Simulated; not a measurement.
**A run on Mo2N that went wrong**

The input below was meant for crystalline Mo2N, with PBEsol, plane waves and PAW.

```yaml
crystal:
  lattice:
    - [1.4407811828, 0.8318354038, 5.0020960731]
    - [-1.4407811828, 0.8318354038, 5.0020960731]
    - [0.0, -1.6636708075, 5.0020960731]
  atoms:
    - { symbol: Mo, position: [0.24289148, 0.24289148, 0.24289148] }
    - { symbol: Mo, position: [0.75710852, 0.75710852, 0.75710852] }
    - { symbol: "N", position: [0.0, 0.0, 0.0] }
basis:
  ecutwfc: 420
kpoints:
  mp_grid: { grid: [18, 18, 18] }
hamiltonian:
  xc: pbesol
scf:
  occupations: { method: gaussian, width: 0.1 }
  max_iter: 1
output:
  forces: true
  stress: true
  eigenvalues: true
```

Command:

```bash
dft run input.yaml --threads 1 --pin off --max-ram 2560MiB --backend cpu --events-out ev --progress --plain --runs-dir out
```

From the log (HF is the Harris–Foulkes energy, dr2 the density residual in eV):

```text
basis.fft_grid_basis auto: the FFT boxes are laid along the combinations [[1, 0, -1], [0, 1, -1], [0, 0, 1]] of the cell's own vectors, 2.882, 2.882 and 5.272 Å long. The dense box has 20×20×36 points. Along the cell's own vectors, as sized, it would have 36×36×36, 3.24 times as many. Of the 12 symmetry operations that the crystal satisfies within crystal.symmetry.tolerance (time reversal apart …
Pseudopotential: Mo, paw, valence charge 14, recommended cutoff 420 eV (normal)
Pseudopotential: N, paw, valence charge 5, recommended cutoff 420 eV (normal)
Crystal: 3 atoms, lattice volume = 35.970 Å³
Basis set: ecut = 420 eV, 695 PW (Γ), FFT grids on a1−a3, a2−a3, a3, exchange–correlation on 40×40×72 points (8 copies of the dense FFT grid, shifted against one another)
Bands: 21, of which v1, the nominal top of the filled ones, is band 17 counted from 1 (16 counted from 0)
Symmetry: 12 space group operations
Space group: R-3m (ITA 166), of the structure as read, at distance tolerance 3.3e-5 Å
k-points: 580 of 5832
PAW frozen core: Mo, regenerated for the run's functional, and the local potential with it (the file was generated under x = pbe(κ = 0.804, μ = 0.2195), c = pbe(β = 0.0667))
PAW frozen core: N, regenerated for the run's functional, and the local potential with it (the file was generated under x = pbe(κ = 0.804, μ = 0.2195), c = pbe(β = 0.0667))
Initial density: superposition of atomic densities, corrected by the library's trained network
SCF iter   1: HF=-10174.556168 eV  Δρ=2.34e-2  dr2=2.26e-1
Error: did not converge after 1 iterations: dr2 = 2.26e-1 (threshold 1.00e-7), under the density mixer `msr1`, which `scf.mixing.algorithm: auto` chose by the deck's other keys (type `scf.mixing.algorithm: msr1` to keep it); raise `scf.max_iter`, which need not help a stalled SCF …
```

Task: What is wrong, and how is it cured?

Result: The fault is too few SCF iterations allowed. The limit came before the density residual met its threshold. The cure is a higher or no limit.

Mended input, as a difference:

```diff
 scf:
-  max_iter: 1
```

With the mended input the run converges and gives a largest force of 0.280 eV/Å, a pressure of -6.99 GPa.

Time of the mended run: 25 s on 1 thread of Intel(R) Xeon(R) Platinum 8488C (Sapphire Rapids) (shared host), peak memory 0.62 GiB.